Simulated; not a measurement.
**SnAs, one cell by several methods**

```
Sn As
1.0
     0.00000    2.84050    2.84050
     2.84050    0.00000    2.84050
     2.84050    2.84050    0.00000
Sn As
1 1
Cartesian
  0.0000 0.0000 0.0000
  2.8405 2.8405 2.8405
```

Atom numbers follow the list: Sn1, As2.

The conventional cell has a = 5.681 Å, b = 5.681 Å, c = 5.681 Å, α = 90.00°, β = 90.00°, γ = 90.00°. Sn (atom 1) is surrounded by 6 As at 2.84 Å. Around As (atom 2) lie 6 Sn at 2.84 Å.

The cell is COD entry 9008723, as deposited and not checked against the literature; nothing was relaxed. It differs from other determinations.

No spin–orbit coupling, which matters for the heavy atoms here.

Methods: DFT, PBEsol, PAW with the program's default frozen-core files, scalar-relativistic; DFT, PBEsol, all-electron LAPW, scalar-relativistic.

For PAW: a Γ-centred 11×11×11 k mesh, Fermi–Dirac smearing of 0.05 eV, cutoff 420 eV, no spin polarisation; the PAW files were made with PBE, and the program remakes their frozen cores for this functional. LAPW targets a basis error of 0.5 meV/atom. The runs share mesh, smearing and spin set-up. Plane-wave (PAW) pressures include the program's estimate of the Pulay term.

Stress and pressure are positive in compression.

Levels count from the Fermi level.

```
                      quantity     PAW    LAPW
                pressure (GPa)    1.26    1.27
highest filled level at W (eV)  -5.032  -5.032
  lowest empty level at W (eV)   0.894   0.893
highest filled level at X (eV)  -3.455  -3.455
  lowest empty level at X (eV)   2.559   2.559
highest filled level at L (eV)  -0.693  -0.693
  lowest empty level at L (eV)   0.792   0.792
```

PAW's pressure differs from the LAPW value by about 0.01 GPa or less.

Of two timed runs behind this (inputs of 2 atoms), the shorter needed 4.7 s of wall time and the longer 17 s, on one thread (processor not recorded). The program was a development build.
